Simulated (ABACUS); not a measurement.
BeCo under changes of volume

One of the cells (8.849 Å³/atom); the others are scaled copies at fixed shape and fractional positions:

```
CELL_PARAMETERS angstrom
2.60600 0.00000 0.00000
0.00000 2.60600 0.00000
0.00000 0.00000 2.60600
ATOMIC_POSITIONS crystal
Co 0.50000 0.50000 0.50000
Be 0.00000 0.00000 0.00000
```

* Program: ABACUS 3.10.1
* Functional: PBE
* Potentials or basis: PseudoDojo NC SR 0.4.1 PBE standard
* Cutoff: 1361 eV
* Density cutoff: 5442 eV
* Basis: DZP LCAO (the cutoffs set its grid)
* k mesh: 10 × 10 × 10
* Occupations: fermi-dirac, width 0.05 eV
* Spin: collinear spin, ferromagnetic start
* Starting moments: [2.0, 0.0] μB

```tsv
volume (Å³/atom)	energy over the lowest point (meV/atom)	pressure (GPa)	moment (μB per cell)
8.318	18.12	12.5	0.44
8.495	7.22	7.6	0.46
8.672	?	?	?
8.849	0.00	-0.7	0.50
9.026	2.94	-4.3	0.52
9.203	9.40	-7.5	0.53
9.380	19.60	-10.4	0.55
```

Q: What does the run at 8.672 Å³/atom give?

A: Energy over the lowest point 1.29 meV/atom; pressure 3.2 GPa; moment 0.48 μB per cell.

Worked out: A Birch-Murnaghan fit of order 3 (a polynomial in V^(-2/3)) to the other rows has its minimum at 8.81 Å³/atom with B0 = V·E''(V) = 191 GPa and B' = 3.6. It gives 1.35 meV/atom at 8.672 Å³/atom, against the run's 1.29, and -dE/dV = 3.2 GPa, against 3.2. A straight line through the other rows of the moment, of slope 0.103 μB per Å³/atom, gives 0.48 μB, against the run's 0.48.

Energies are extrapolated to zero smearing.

Caveats: the atomic orbitals were generated for these runs and aren't a published set; the basis of atomic orbitals isn't converged, which shifts pressures, moduli and gaps.

Time and hardware: 7 timed runs behind this (PBE equation of state; inputs of 2 atoms) needed 11 to 15 s of wall time each (median 13 s), on 4 MPI ranks of Intel Xeon at 2.8 GHz (Skylake/Cascade Lake). Launch command: `OMP_NUM_THREADS=1 mpirun -np 4 abacus > log`. The hosts were shared with other jobs, which can slow a run.
